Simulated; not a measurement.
# InGaP2: the effect of functional

InGaP2:

```
In Ga P
1.0
     2.01376    1.16265    6.58982
    -2.01376    1.16265    6.58982
     0.00000   -2.32530    6.58982
In Ga P
1 1 2
Direct
  0.49975 0.49975 0.49975
  0.99978 0.99978 0.99978
  0.37004 0.37004 0.37004
  0.88043 0.88043 0.88043
```

The cell comes from a database or a generator and needn't be the stable form of this composition.

The cell isn't the ideal one: volume scaled by 0.98.

Alike in all runs:

```yaml
Program: an electronic-structure code
Task: single point
Potentials_or_basis: built-in PAW
k_mesh: 8 × 8 × 8
Occupations: fermi-dirac, width 0.05 eV
Spin: no spin polarisation
```

```csv
functional,cutoff,gap on the mesh (eV),pressure (GPa),largest force (eV/Å)
LDA,420 eV (not typed: the program's choice for these potentials),0.47,-3.2,0.06
PBEsol,420 eV (not typed: the program's choice for these potentials),0.59,-1.3,0.07
r2SCAN,500 eV (not typed: the program's choice for these potentials),?,?,?
```

Task: What does the run with functional r2SCAN give?

Result: gap on the mesh 1.06 eV; pressure -0.5 GPa; largest force 0.07 eV/Å.

Caveats: spin-orbit coupling is left out, which moves the levels of the heavy elements; the PAW data sets come from PBE, with cores solved anew for the run's functional, which leaves a small shift of forces and pressure.

A k mesh can miss the band edges.

Wall time of the runs with 4 atoms in the input: LDA single point, 7.7 s; PBEsol single point, 10 s; r2SCAN single point, 23 s. They ran on one thread of Intel Xeon at 2.3 GHz. The times give a sense of scale, and aren't a controlled comparison. The hosts were shared with other jobs. The program was a development build.
